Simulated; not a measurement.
The system is SrC2.

```
CELL_PARAMETERS angstrom
-2.05715 2.05715 3.38300
2.05715 -2.05715 3.38300
2.05715 2.05715 -3.38300
ATOMIC_POSITIONS crystal
Sr 0.00000 0.00000 0.00000
C 0.58800 0.58800 0.00000
C 0.41200 0.41200 0.00000
```

Base run:

* Program: an electronic-structure code
* Functional: PBE
* Potentials or basis: built-in PAW
* Cutoff: 420 eV (not typed: the program's choice for these potentials)
* k mesh: 9 × 9 × 9
* Occupations: fermi-dirac, width 0.05 eV
* Spin: no spin polarisation

Its results: band gap on the k mesh 1.97 eV, indirect (least direct gap 2.72 eV); pressure 7.0 GPa; largest force 6.554 eV/Å.

Q: The run is repeated on the same cell with these changes: functional from PBE to LDA. What comes out?

A: Band gap on the k mesh 1.82 eV, indirect (least direct gap 2.58 eV); pressure 2.5 GPa; largest force 6.008 eV/Å.

LDA binds more tightly than PBE, so the same cell stands under less pressure.

Caveats: the k mesh misses the band edges, so the gap on the mesh is wider than the one along the path; forces of over 1 eV/Å show positions far from the minimum, so gaps and moduli don't describe the material at rest; the PAW data sets come from PBE, with cores solved anew for the run's functional, which leaves a small shift of forces and pressure (some runs).

Wall-clock times with 3 atoms in the input: PBE band structure, 4 s on 2 threads of Arm Neoverse V1; LDA band structure, 9.1 s on one thread of Intel Xeon at 2.3 GHz. Launch command of the longer: `dft run input.yaml --threads 1 --pin off --max-ram 3584MiB --backend cpu --events-out ev --progress --plain --runs-dir out`. This isn't a like-for-like benchmark. The hosts were shared, and the program was a development build.
